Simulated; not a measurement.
SnS: distorted cells

Theory: DFT PBE, scalar-relativistic, plane waves, PAW.

Plane waves to 420 eV, a k mesh through Γ of 8×8×8 on the computed 4-atom cell and Gaussian smearing (0.02 eV); no spin polarisation.

Reference cell:

```xyz
4
Lattice="2.0740 -5.7400 0.0000 2.0740 5.7400 0.0000 0.0000 0.0000 4.1770" Properties=species:S:1:pos:R:3 pbc="T T T"
Sn    2.0740   -4.3624    1.0442
Sn    2.0740    4.3624    3.1327
S     2.0740   -1.7335    1.0442
S     2.0740    1.7335    3.1327
```

Each variant moves atoms of this cell by the vectors given, if any (Å), and then applies a symmetric strain (tensor components, Cartesian axes). The reference cell isn't relaxed at this level. Energies are per atom at zero smearing, counted from the lowest variant. Pressure is positive in compression.

1. no strain; moves: Sn1 (0.003, -0.035, -0.028)
2. no strain; moves: Sn2 (0.026, 0.021, 0.084)
3. strain (xx yy zz yz xz xy, %) 0.62 -5.55 0.29 0.00 0.00 0.00; moves: Sn1 (0.000, -0.019, 0.000); Sn2 (0.000, 0.019, 0.000); S3 (0.000, 0.038, 0.000); S4 (0.000, -0.038, 0.000)
4. strain (xx yy zz yz xz xy, %) 2.46 -3.72 -3.36 0.00 0.00 0.00; moves: Sn1 (0.000, -0.206, 0.000); Sn2 (0.000, 0.206, 0.000); S3 (0.000, 0.050, 0.000); S4 (0.000, -0.050, 0.000)

```
variant  ΔE (meV/atom) P (GPa) largest force (eV/Å) gap on mesh (eV) space group
      1              ?        ?                     ?                 ?            ?
      2            0.0    -1.50                  0.52              0.74           P1
      3           23.2     1.24                  0.33              0.89         Cmcm
      4          112.8    -1.00                  1.79              0.23         Cmcm
```

**Question.** Give the withheld rows.

**Answer.**
```
variant  ΔE (meV/atom) P (GPa) largest force (eV/Å) gap on mesh (eV) space group
      1            2.3    -1.65                  0.59              0.74           P1
```

This form isn't the usual stable structure of the compound, though it has been observed.

Run times: 4 timed runs behind this (PBE single point; inputs of 4 atoms) needed 16 to 85 s of wall time each, on one thread (processor not recorded). The program was a development build.
